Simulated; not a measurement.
The system is KFeN.

```
Fe K N
1.0
     1.54084    0.88960    5.51026
    -1.54084    0.88960    5.51026
     0.00000   -1.77921    5.51026
Fe K N
1 1 1
Direct
  0.53582 0.53582 0.53582
  0.02897 0.02897 0.02897
  0.22726 0.22726 0.22726
```

The cell comes from a database or a generator and needn't be the stable form of this composition.

Base run:

| Quantity | Value |
| --- | --- |
| Program | unnamed code |
| Functional | PBE |
| Potentials or basis | built-in PAW |
| Cutoff | 420 eV (not typed: the program's choice for these potentials) |
| k mesh | 10 × 10 × 10 |
| Occupations | fermi-dirac, width 0.05 eV |
| Spin | collinear spin, ferromagnetic start |
| Starting moments | [3.0, 0.0, 0.0] μB |
| Hubbard terms | Fe d U = 3 eV |

Its results: band gap on the k mesh none (metal or under the smearing width); pressure 15.5 GPa; net moment 2.89 μB per cell; site moments Fe +2.47; K -0.01; N +0.04 μB; largest force 0.934 eV/Å.

Question: The run is repeated on the same cell with these changes: hubbard terms from Fe d U = 3 eV to Fe d U = 8 eV. What comes out?

Answer: Band gap on the k mesh none (metal or under the smearing width); pressure 31.1 GPa; net moment 3.86 μB per cell; site moments Fe +3.08; K +0.02; N +0.04 μB; largest force 1.379 eV/Å.

Caveats: the magnetic or orbital state may not be the lowest; a cell with one magnetic atom can't hold antiferromagnetic order, which such compounds often take; the pressure on the cell as given is tens of GPa (some runs); forces of over 1 eV/Å show positions far from the minimum, so gaps and moduli don't describe the material at rest (some runs).

Cost: of two timed runs behind this (PBE+U band structure; inputs of 3 atoms), the shorter took 59 s of wall time and the longer 3.1 min, on 2 threads of Intel Xeon Platinum 8375C (Ice Lake). Launch command: `dft run input.yaml --threads 2 --pin off --max-ram 5632MiB --backend cpu --events-out ev --progress --plain --runs-dir out`. The hosts were shared, so the times are rough. The program was a development build.
